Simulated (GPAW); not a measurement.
# Mn3Si (Fm-3m) in GPAW: notebook

Aim: see how the results for Mn3Si move with the level of theory and the settings. Levels: PBEsol, LDA. Tasks: band structure, single point, equation of state.

Everything below comes from runs of GPAW 26.7.0. Logs are shortened: lines on timing, memory, paths and dates and some standing lists are left out, and cuts for length are marked. The log counts tension as positive stress, the text compression.

**1. Starting point**

The structure is cubic, space group Fm-3m (No. 225). Conventional cell: a = 5.722 Å, b = 5.722 Å, c = 5.722 Å, α = 90.00°, β = 90.00°, γ = 90.00°. Mn (site symmetry -43m) has 4 Mn at 2.48 Å and 4 Si at 2.48 Å as nearest neighbours. Mn (site symmetry m-3m) is surrounded by 8 Mn at 2.48 Å. Around Si (site symmetry m-3m) lie 8 Mn at 2.48 Å.

**2. Band structure, PBEsol, collinear spin, ferromagnetic start**

File run.py:

```python
from ase import Atoms
from ase.dft.bandgap import bandgap
from ase.io import write
from ase.units import GPa
from gpaw import GPAW, PW, setup_paths

setup_paths.insert(0, '.')

atoms = Atoms(['Mn', 'Mn', 'Mn', 'Si'],
              cell=[[0.0, 2.861, 2.861],
                    [2.861, 0.0, 2.861],
                    [2.861, 2.861, 0.0]],
              scaled_positions=[[0.75, 0.75, 0.75],
                                [0.25, 0.25, 0.25],
                                [0.5, 0.5, 0.5],
                                [0.0, 0.0, 0.0]],
              pbc=True)
atoms.set_initial_magnetic_moments([4.0, 4.0, 4.0, 0.0])

calc = GPAW(mode=PW(600),
            xc='PBEsol',
            kpts={'size': (7, 7, 7), 'gamma': True},
            occupations={'name': 'fermi-dirac', 'width': 0.05},
            nbands=44,
            convergence={'density': 1e-05, 'energy': 1e-05},
            maxiter=150,
            txt='gpaw.txt')
atoms.calc = calc
energy = atoms.get_potential_energy()
forces = atoms.get_forces()
stress = atoms.get_stress()
calc.write('gs.gpw')
write('result.traj', atoms)
print(f'Energy: {energy:.6f} eV')
print('Forces (eV/A):')
print(forces.round(4))
print('Stress (GPa):', (stress / GPa).round(3))
print('Moments:', calc.get_magnetic_moments().round(3))
print('Fermi level:', round(calc.get_fermi_level(), 4), 'eV')
print(f'Gap: {bandgap(calc)[0]:.4f} eV, direct: {bandgap(calc, direct=True)[0]:.4f} eV')

path = atoms.cell.bandpath('GXWKGLUWLK,UX', npoints=80, eps=1e-4)
bs_calc = calc.fixed_density(kpts=path, symmetry='off', nbands=60,
                             convergence={'bands': 'CBM+6.0', 'eigenstates': 1e-6}, txt='bands.txt')
bs = bs_calc.band_structure()
bs.write('bs.json')
print(f'Gap on the path: {bandgap(bs_calc)[0]:.4f} eV')
```

Potentials or basis: PAW data sets generated in the run's folder for this functional, pw.

On the command line:

```
$ gpaw-setup -f PBEsol Mn Si
$ OMP_NUM_THREADS=1 python run.py
```

gpaw.txt:

```text
__  _  _
 | _ |_)|_||  |
 |__||  | ||/\| - 26.7.0

Input parameters:
  mode=PW(ecut=600.0),
  convergence={'density': 1e-05, 'energy': 1e-05},
  kpts=MonkhorstPack(size=(7, 7, 7), gamma=True),
  maxiter=150,
  nbands=44,
  occupations=Occupations(name='fermi-dirac', width=0.05),
  xc=XC(name='PBEsol')

Diagonalizing LCAO Hamiltonian
Converting LCAO to pw mode

                    Mn

                Mn

           Mn

       Si

Atoms  # Å, Bohr magnetons
|   | symbol |        x |        y |        z |    initial magnetic moments |
|---|--------|----------|----------|----------|-----------------------------|
| 0 |     Mn | 4.291500 | 4.291500 | 4.291500 | ( 0.0000,  0.0000,  4.0000) |
| 1 |     Mn | 1.430500 | 1.430500 | 1.430500 | ( 0.0000,  0.0000,  4.0000) |
| 2 |     Mn | 2.861000 | 2.861000 | 2.861000 | ( 0.0000,  0.0000,  4.0000) |
| 3 |     Si | 0.000000 | 0.000000 | 0.000000 | ( 0.0000,  0.0000,  0.0000) |

Unit cell  # Å
| periodic |        x |        y |        z |  lengths |    angles |
|----------|----------|----------|----------|----------|-----------|
|      yes | 0.000000 | 2.861000 | 2.861000 | 4.046065 | 60.000000 |
|      yes | 2.861000 | 0.000000 | 2.861000 | 4.046065 | 60.000000 |
|      yes | 2.861000 | 2.861000 | 0.000000 | 4.046065 | 60.000000 |

Number of symmetries: 48
Symmetry operations  # r_c * U_cc + t_c -> r_c
|    | kind |            matrix            |
|----|------|------------------------------|
|  0 |  σ   |  1, 0, 0,  1, 0,-1,  1,-1, 0 |
|  1 |  C2  |  1, 0, 0,  1,-1, 0,  1, 0,-1 |
|  2 |  E   |  1, 0, 0,  0, 1, 0,  0, 0, 1 |
|  3 |  σ   |  1, 0, 0,  0, 0, 1,  0, 1, 0 |
|  4 |  C4  |  1, 0,-1,  1, 0, 0,  1,-1, 0 |
|  5 |  S6  |  1, 0,-1,  1,-1, 0,  1, 0, 0 |
|  6 |  σ   |  1, 0,-1,  0, 1,-1,  0, 0,-1 |
|  7 |  C3  |  1, 0,-1,  0, 0,-1,  0, 1,-1 |
|  8 |  S6  |  1,-1, 0,  1, 0, 0,  1, 0,-1 |
|  9 |  C4  |  1,-1, 0,  1, 0,-1,  1, 0, 0 |
| 10 |  C3  |  1,-1, 0,  0,-1, 1,  0,-1, 0 |
| 11 |  σ   |  1,-1, 0,  0,-1, 0,  0,-1, 1 |
| 12 |  σ   |  0, 1, 0,  1, 0, 0,  0, 0, 1 |
| 13 |  C4  |  0, 1, 0,  0, 1,-1, -1, 1, 0 |
| 14 |  C3  |  0, 1, 0,  0, 0, 1,  1, 0, 0 |
| 15 |  S6  |  0, 1, 0, -1, 1, 0,  0, 1,-1 |
| 16 |  C2  |  0, 1,-1,  1, 0,-1,  0, 0,-1 |
| 17 |  σ   |  0, 1,-1,  0, 1, 0, -1, 1, 0 |
| 18 |  S4  |  0, 1,-1,  0, 0,-1,  1, 0,-1 |
| 19 |  C4  |  0, 1,-1, -1, 1, 0,  0, 1, 0 |
| 20 |  C3  |  0, 0, 1,  1, 0, 0,  0, 1, 0 |
| 21 |  σ   |  0, 0, 1,  0, 1, 0,  1, 0, 0 |
| 22 |  S6  |  0, 0, 1,  0,-1, 1, -1, 0, 1 |
| 23 |  C4  |  0, 0, 1, -1, 0, 1,  0,-1, 1 |
| 24 |  S4  |  0, 0,-1,  1, 0,-1,  0, 1,-1 |
| 25 |  C3  |  0, 0,-1,  0, 1,-1,  1, 0,-1 |
| 26 |  C2  |  0, 0,-1,  0,-1, 0, -1, 0, 0 |
| 27 |  S6  |  0, 0,-1, -1, 0, 0,  0,-1, 0 |
| 28 |  S4  |  0,-1, 1,  1,-1, 0,  0,-1, 0 |
| 29 |  C4  |  0,-1, 1,  0, 0, 1, -1, 0, 1 |
| 30 |  C2  |  0,-1, 1,  0,-1, 0,  1,-1, 0 |
| 31 |  σ   |  0,-1, 1, -1, 0, 1,  0, 0, 1 |
| 32 |  C3  |  0,-1, 0,  1,-1, 0,  0,-1, 1 |
| 33 |  S6  |  0,-1, 0,  0, 0,-1, -1, 0, 0 |
| 34 |  S4  |  0,-1, 0,  0,-1, 1,  1,-1, 0 |
| 35 |  C2  |  0,-1, 0, -1, 0, 0,  0, 0,-1 |
| 36 |  C2  | -1, 1, 0,  0, 1, 0,  0, 1,-1 |
| 37 |  S6  | -1, 1, 0,  0, 1,-1,  0, 1, 0 |
| 38 |  S4  | -1, 1, 0, -1, 0, 1, -1, 0, 0 |
| 39 |  C3  | -1, 1, 0, -1, 0, 0, -1, 0, 1 |
| 40 |  S6  | -1, 0, 1,  0, 0, 1,  0,-1, 1 |
| 41 |  C2  | -1, 0, 1,  0,-1, 1,  0, 0, 1 |
| 42 |  C3  | -1, 0, 1, -1, 1, 0, -1, 0, 0 |
| 43 |  S4  | -1, 0, 1, -1, 0, 0, -1, 1, 0 |
| 44 |  C2  | -1, 0, 0,  0, 0,-1,  0,-1, 0 |
| 45 |  i   | -1, 0, 0,  0,-1, 0,  0, 0,-1 |
| 46 |  σ   | -1, 0, 0, -1, 1, 0, -1, 0, 1 |
| 47 |  C2  | -1, 0, 0, -1, 0, 1, -1, 1, 0 |

BZ-sampling:
  Number of BZ points: 343
  Number of IBZ points: 20

  Monkhorst-Pack size: [7, 7, 7]
  Monkhorst-Pack shift: [0, 0, 0]

K-points  # in reciprocal-cell coordinates
|     |                                coordinates |     weight |
|-----|--------------------------------------------|------------|
|   0 | (  0.00000000,   0.00000000,   0.00000000) | 0.00291545 |
|   1 | (  0.14285714,   0.14285714,   0.00000000) | 0.01749271 |
|   2 | (  0.14285714,   0.14285714,   0.14285714) | 0.02332362 |
|   3 | (  0.28571429,   0.14285714,   0.14285714) | 0.03498542 |
|   4 | (  0.28571429,   0.28571429,   0.00000000) | 0.01749271 |
|   5 | (  0.28571429,   0.28571429,   0.14285714) | 0.06997085 |
|   6 | (  0.28571429,   0.28571429,   0.28571429) | 0.02332362 |
|   7 | (  0.42857143,  -0.28571429,  -0.28571429) | 0.03498542 |
|   8 | (  0.42857143,   0.28571429,  -0.42857143) | 0.13994169 |
|   9 | (  0.42857143,   0.28571429,  -0.28571429) | 0.06997085 |
| ... |                                            |            |
|  19 | (  0.42857143,   0.42857143,   0.42857143) | 0.02332362 |

Plane wave coefficients: 1584
Cutoff: 600.0 eV

Spin-components: 2 (collinear spins)
Bands:           44
Projectors:      23
Spin-degeneracy: 1
Datatype:        complex128

Parallelization:
  kpt:    1
  domain: 1
  band:   1

Density:
  Valence electrons: 49.0
  Components: 2
  Grid points: [24 24 24]
  Charge: 0.0  # |e|

Potential:
  Grid points: [24 24 24]

species:
  Mn:
    name:    Manganese
    Z:       25.0
    valence: 15
    core:    10
    charge:  0.0  # [|e|]
    compensation charges:
      type: gauss
      rc: 0.38  # [Å]
      lmax: 2
    cutoffs:
      filter: 2.14  # [Å]
      core: 0.86  # [Å]
    projectors
    | kind |    occ | energy [eV] | rcut [Å] |
    |------|--------|-------------|----------|
    |   3s |  2.000 |     -85.624 |    1.275 |
    |   4s |  2.000 |      -5.124 |    1.275 |
    |   3p |  6.000 |     -54.486 |    1.281 |
    |   4p |  0.000 |      -1.348 |    1.281 |
    |   3d |  5.000 |      -6.794 |    1.138 |
    |    d |        |      20.417 |    1.138 |

    Using partial waves for Mn as LCAO basis

  Si:
    name:    Silicon
    Z:       14.0
    valence: 4
    core:    10
    charge:  0.0  # [|e|]
    compensation charges:
      type: gauss
      rc: 0.33  # [Å]
      lmax: 2
    cutoffs:
      filter: 1.86  # [Å]
      core: 2.06  # [Å]
    projectors
    | kind |    occ | energy [eV] | rcut [Å] |
    |------|--------|-------------|----------|
    |   3s |  2.000 |     -10.768 |    1.058 |
    |   3p |  2.000 |      -4.057 |    1.058 |
    |    s |        |      16.444 |    1.058 |
    |    p |        |      23.155 |    1.058 |
    |    d |        |       0.000 |    1.058 |

    Using partial waves for Si as LCAO basis

Reference energy: -102321.634747  # eV

eigensolver:
  PPCG
  Converge bands: occupied
  niter=2

density mixing:
  MSR1-Mixer
  Pratt-step length: 0.05
  Maximum mixing coefficient: 0.75
  Old densities: 10
  SVD Regularization: 0.005
  Good broyden scale: 1.0
  Trust region scale: 1.0
  Backstep threshold: 4.0
  History deletion threshold: 6.0
  Fourier metric: weight=20.0, sigma=0.015

occupation numbers:
  Fermi-Dirac:
    width: 0.0500  # eV

poisson solver:
  ecut: 4800.0  # eV

xc functional:
  name: PBEsol with 2 nearest neighbor stencil

convergence criteria:
- Maximum integral of absolute [dens]ity change: 1e-05 electrons / valence electron
- Maximum [total energy] change in last 3 cyles: 1e-05 eV / valence electron
- Maximum integral of absolute [eigenst]ate change: 4e-08 eV^2 / valence electron
maximum number of iterations: 150

SCF iterations
|iter     | |      energy | eigst |  dens |  magmom |
|---------|-|-------------|-------|-------|---------|
|iter:   1| |  -35.553245 | +0.53 |       | +12.0239|
|iter:   2| |  -35.725663 | -1.73 | -0.97 | +11.8269|
|iter:   3| |  -36.861615 | -2.16 | -1.01 | +10.0379|
|iter:   4| |  -38.816337 | -1.76 | -1.08 |  +7.6932|
|iter:   5| |  -37.548815 | -1.78 | -0.82 |  +6.5148|
|iter:   6| |  -37.693311 | -2.03 | -1.24 |  +4.4410|
|iter:   7| |  -37.864595 | -2.80 | -1.48 |  +2.4932|
|iter:   8| |  -38.030512 | -2.42 | -1.40 |  +3.8130|
|iter:   9| |  -38.695750 | -2.32 | -1.53 |  +2.2745|
|iter:  10| |  -38.050624 | -2.42 | -1.11 |  +1.2657|
|iter:  11| |  -38.070267 | -2.85 | -1.49 |  +2.7157|
|iter:  12| |  -38.087783 | -3.64 | -1.98 |  +2.6987|
|iter:  13| |  -38.119171 | -3.53 | -2.07 |  +2.2795|
|iter:  14| |  -38.157413 | -3.44 | -2.07 |  +1.8340|
|iter:  15| |  -38.196928 | -2.72 | -2.00 |  +0.6794|
|iter:  16| |  -38.189490 | -2.84 | -1.83 |  +1.6427|
|iter:  17| |  -38.232660 | -3.26 | -2.04 |  +0.9629|
|iter:  18| |  -38.233270 | -4.75 | -2.60 |  +1.0185|
|iter:  19| |  -38.233309 | -5.80 | -3.34 |  +1.0188|
|iter:  20| |  -38.233308c| -7.23 | -3.84 |  +1.0222|
|iter:  21| |  -38.233371c| -7.02 | -3.96 |  +1.0144|
|iter:  22| |  -38.233301c| -7.05 | -4.11 |  +1.0220|
|iter:  23| |  -38.233392c| -7.00 | -3.86 |  +1.0137|
|iter:  24| |  -38.233351c| -7.81c| -3.80 |  +1.0167|
|iter:  25| |  -38.233348c| -8.35c| -4.81 |  +1.0172|
|iter:  26| |  -38.233347c| -8.98c| -5.43c|  +1.0172|

Converged in 26 steps
Energy contributions relative to reference atoms: (reference = -102321.634747)

Energy contributions:
  Kinetic:          -4.744180
  Coulomb:           5.059760
  Zero:              0.609839
  External:          0.000000
  Xc:              -39.146409
  Entropy:          -0.024715
  Spinorbit:         0.000000
  ----------------------------
  Free energy:     -38.245705
  Extrapolated:    -38.233347

dipole moment: (-12.397680, -12.397680, -12.397680)  # |e|*Ang

Total magnetic moment: (0.000000, 0.000000, 1.017227)

Local magnetic moments
|        x |        y |         z |
|----------|----------|-----------|
| 0.000000 | 0.000000 | -0.810273 |  # Mn   0
| 0.000000 | 0.000000 | -0.810273 |  # Mn   1
| 0.000000 | 0.000000 |  2.550822 |  # Mn   2
| 0.000000 | 0.000000 |  0.038534 |  # Si   3

Fermi level: 10.133
Eigenvalues  # (at kpt = [0.000, 0.000, 0.000])
| band index |      eig [eV] | occ [0-1] |      eig [eV] | occ [0-1] |
|------------|---------------|-----------|---------------|-----------|
|          0 |       -70.044 |     1.000 |       -68.964 |     1.000 |
|        ... |               |           |               |           |
|         14 |         6.250 |     1.000 |         6.126 |     1.000 |
|         15 |         6.503 |     1.000 |         6.126 |     1.000 |
|         16 |         6.503 |     1.000 |         6.772 |     1.000 |
|         17 |         6.503 |     1.000 |         6.772 |     1.000 |
|         18 |         7.517 |     1.000 |         8.747 |     1.000 |
|         19 |         7.517 |     1.000 |         8.747 |     1.000 |
[... 8 lines left out ...]
|         28 |        13.516 |     0.000 |        13.861 |     0.000 |
|         29 |        14.904 |     0.000 |        14.529 |     0.000 |
|        ... |               |           |               |           |
|         43 |        34.118 |     0.000 |        34.194 |     0.000 |

No gap
No difference between direct/indirect transitions

Forces  # eV/Ang
|        x |        y |        z |
|----------|----------|----------|
| -0.00000 | -0.00000 |  0.00000 |  # Mn   0
|  0.00000 |  0.00000 | -0.00000 |  # Mn   1
|  0.00000 |  0.00000 | -0.00000 |  # Mn   2
| -0.00000 |  0.00000 |  0.00000 |  # Si   3

Stress tensor  # eV/Ang^3
|         x |         y |         z |
|-----------|-----------|-----------|
|  0.089647 |  0.000000 | -0.000000 |
|  0.000000 |  0.089647 | -0.000000 |
| -0.000000 | -0.000000 |  0.089647 |

# Writing to gs.gpw (mode='')
```

Run time: 5.8 min. Hardware: 1 thread of Arm Neoverse V1, shared host; peak memory 0.53 GiB.

Results:

```yaml
Free_energy: -38.2457 eV
Pressure: -14.4 GPa
Band_gap_along_the_path: none (metal or under the smearing width)
Net_moment: 1.02 μB per cell
Site_moments: Mn -0.81, +2.55; Si +0.04 μB
```

Levels at the corners of the path, in eV from the Fermi level:
Spin up:
```
point  band 23  band 24  band 25  band 26  band 27  band 28
    Γ    -0.08     0.78     0.78     0.78     1.30     1.30
    X    -0.97    -0.18    -0.18     0.18     0.82     0.89
    W    -1.07    -0.44    -0.26     0.15     0.39     0.39
    K    -0.82    -0.74    -0.49     0.00     0.55     0.96
    Γ    -0.08     0.78     0.78     0.78     1.30     1.30
    L    -0.48    -0.48    -0.23    -0.23     0.57     0.57
    U    -0.82    -0.74    -0.49     0.00     0.55     0.96
    W    -1.07    -0.44    -0.26     0.15     0.39     0.39
    L    -0.48    -0.48    -0.23    -0.23     0.57     0.57
    K    -0.82    -0.74    -0.49     0.00     0.55     0.96
    U    -0.82    -0.74    -0.49     0.00     0.55     0.96
    X    -0.97    -0.18    -0.18     0.18     0.82     0.89
```
Spin down:
```csv
point,band 22,band 23,band 24,band 25,band 26,band 27
Γ,0.07,0.07,0.07,0.76,0.76,1.82
X,-0.81,-0.81,-0.13,0.49,0.71,0.90
W,-1.49,-0.98,-0.73,1.00,1.00,1.11
K,-1.24,-1.07,-0.74,0.89,0.91,1.15
Γ,0.07,0.07,0.07,0.76,0.76,1.82
L,-1.18,-1.18,-1.16,0.93,0.93,1.51
U,-1.24,-1.07,-0.74,0.89,0.91,1.15
W,-1.49,-0.98,-0.73,1.00,1.00,1.11
L,-1.18,-1.18,-1.16,0.93,0.93,1.51
K,-1.24,-1.07,-0.74,0.89,0.91,1.15
U,-1.24,-1.07,-0.74,0.89,0.91,1.15
X,-0.81,-0.81,-0.13,0.49,0.71,0.90
```

**3. Single point, PBEsol, collinear spin, ferromagnetic start, 11.71 Å³/atom**

Changes to run.py since step 2:

```diff
@@ -9,5 +9,5 @@
 atoms = Atoms(['Mn', 'Mn', 'Mn', 'Si'],
-              cell=[[0.0, 2.861, 2.861],
-                    [2.861, 0.0, 2.861],
-                    [2.861, 2.861, 0.0]],
+              cell=[[0.0, 2.74656, 3.1043836806],
+                    [2.74656, 0.0, 3.1043836806],
+                    [2.74656, 2.74656, 0.0]],
               scaled_positions=[[0.75, 0.75, 0.75],
@@ -40,8 +40 @@
 print(f'Gap: {bandgap(calc)[0]:.4f} eV, direct: {bandgap(calc, direct=True)[0]:.4f} eV')
-
-path = atoms.cell.bandpath('GXWKGLUWLK,UX', npoints=80, eps=1e-4)
-bs_calc = calc.fixed_density(kpts=path, symmetry='off', nbands=60,
-                             convergence={'bands': 'CBM+6.0', 'eigenstates': 1e-6}, txt='bands.txt')
-bs = bs_calc.band_structure()
-bs.write('bs.json')
-print(f'Gap on the path: {bandgap(bs_calc)[0]:.4f} eV')
```

Potentials or basis: PAW data sets generated in the run's folder for this functional, pw.

On the command line:

```
$ gpaw-setup -f PBEsol Mn Si
$ OMP_NUM_THREADS=1 python run.py
```

It took 6.7 min on 1 thread of Arm Neoverse V1, shared host; peak memory 0.27 GiB.

The run converged. Its results:

```yaml
Free_energy: -38.1099 eV
Pressure: -13.0 GPa
Band_gap_on_the_k_mesh: none (metal or under the smearing width)
Net_moment: 0.98 μB per cell
Site_moments: Mn -0.83, +2.57; Si +0.03 μB
```

Caveat: the density grid can change from cell to cell, which puts small steps into energies and stress.

**4. Single point, PBEsol, collinear spin, ferromagnetic start, 11.71 Å³/atom**

Changes to run.py since step 3:

```diff
@@ -9,5 +9,5 @@
 atoms = Atoms(['Mn', 'Mn', 'Mn', 'Si'],
-              cell=[[0.0, 2.74656, 3.1043836806],
-                    [2.74656, 0.0, 3.1043836806],
-                    [2.74656, 2.74656, 0.0]],
+              cell=[[0.0, 2.80378, 2.978967097],
+                    [2.80378, 0.0, 2.978967097],
+                    [2.80378, 2.80378, 0.0]],
               scaled_positions=[[0.75, 0.75, 0.75],
```

On the command line:

```
$ gpaw-setup -f PBEsol Mn Si
$ OMP_NUM_THREADS=1 python run.py
```

It took 5.4 min on 1 thread of Arm Neoverse V1, shared host; peak memory 0.27 GiB.

The run converged. Its results:

```
Free energy            : -38.2104 eV
Pressure               : -14.1 GPa
Band gap on the k mesh : none (metal or under the smearing width)
Net moment             : 1.02 μB per cell
Site moments           : Mn -0.81, +2.55; Si +0.04 μB
```

Caveat: the density grid can change from cell to cell, which puts small steps into energies and stress.

**5. Equation of state, LDA, collinear spin, ferromagnetic start**

File run.py:

```python
from ase import Atoms
from ase.eos import EquationOfState
from ase.io import Trajectory
from ase.units import GPa
from gpaw import GPAW, PW

atoms = Atoms(['Mn', 'Mn', 'Mn', 'Si'],
              cell=[[0.0, 2.861, 2.861],
                    [2.861, 0.0, 2.861],
                    [2.861, 2.861, 0.0]],
              scaled_positions=[[0.75, 0.75, 0.75],
                                [0.25, 0.25, 0.25],
                                [0.5, 0.5, 0.5],
                                [0.0, 0.0, 0.0]],
              pbc=True)
atoms.set_initial_magnetic_moments([4.0, 4.0, 4.0, 0.0])

traj = Trajectory('eos.traj', 'w')
volumes, energies = [], []
for x in [0.94, 0.96, 0.98, 1.0, 1.02, 1.04, 1.06]:
    a = atoms.copy()
    a.set_cell(atoms.cell * x**(1 / 3), scale_atoms=True)
    calc = GPAW(mode=PW(600),
                xc='LDA',
                kpts={'size': (7, 7, 7), 'gamma': True},
                occupations={'name': 'fermi-dirac', 'width': 0.05},
                nbands=44,
                convergence={'density': 1e-05, 'energy': 1e-05},
                maxiter=150,
                txt=f'eos-{x:.2f}.txt')
    a.calc = calc
    energies.append(a.get_potential_energy(force_consistent=True))
    volumes.append(a.get_volume())
    p = -a.get_stress()[:3].mean() / GPa
    calc.write(f'eos-{x:.2f}.gpw')
    traj.write(a)
    print(f'{x:.2f} {volumes[-1]:10.4f} A^3 {energies[-1]:14.6f} eV {p:9.3f} GPa', flush=True)

v0, e0, B = EquationOfState(volumes, energies, eos='birchmurnaghan').fit()
print(f'V0 = {v0:.4f} A^3, E0 = {e0:.6f} eV, B0 = {B / GPa:.2f} GPa')
```

Potentials or basis: the program's PAW data sets (release 1.2.1) made for this functional, pw.

On the command line:

```
$ OMP_NUM_THREADS=1 python run.py
```

Wall time 16 min (1 thread of Arm Neoverse V2, shared host); peak memory 0.48 GiB.

It converged, with:

```
Equilibrium volume : 10.41 Å³/atom (rough: see the caveat)
Bulk modulus       : 258 GPa (rough)
```

Energy against volume, from the lowest point:
| volume (Å³/atom) | energy (meV/atom) |
| --- | --- |
| 11.007 | 0.00 |
| 11.241 | 21.31 |
| 11.475 | 48.02 |
| 11.709 | 79.37 |
| 11.943 | 114.73 |
| 12.177 | 153.64 |
| 12.412 | 195.74 |

Caveat: the minimum lies near or beyond the end of the volumes run.

**6. The reference run**

An earlier run on the cell as given: functional PBEsol; potentials or basis PAW data sets generated in the run's folder for this functional; cutoff 600 eV; basis pw; k mesh 8 × 8 × 8; occupations fermi-dirac, width 0.05 eV; collinear spin, ferromagnetic start; starting moments [4.0, 4.0, 4.0, 0.0] μB.

* Pressure: -14.3 GPa
* Band gap on the k mesh: none (metal or under the smearing width)
* Net moment: 1.01 μB per cell
* Site moments: Mn -0.81, +2.55; Si +0.04 μB

**7. Summary**

```tsv
task	level	potentials or basis	k mesh	band path	band points	pressure (GPa)	moment (μB)
band structure	PBEsol	PAW data sets generated in the run's folder for this functional, pw	7 × 7 × 7	GXWKGLUWLK,UX	80	-14.4	1.02
equation of state	LDA	the program's PAW data sets (release 1.2.1) made for this functional, pw	7 × 7 × 7	-	-	-	-
single point	PBEsol	PAW data sets generated in the run's folder for this functional, pw	8 × 8 × 8	-	-	-14.3	1.01
```

Alike in all rows: spin collinear, ferromagnetic start; cell as given; cutoff (eV) 600; smearing fermi-dirac 0.05 eV.

Caveats: the minimum lies near or beyond the end of the volumes run (some runs).

Absolute energies hang on the potentials; compare differences alone.
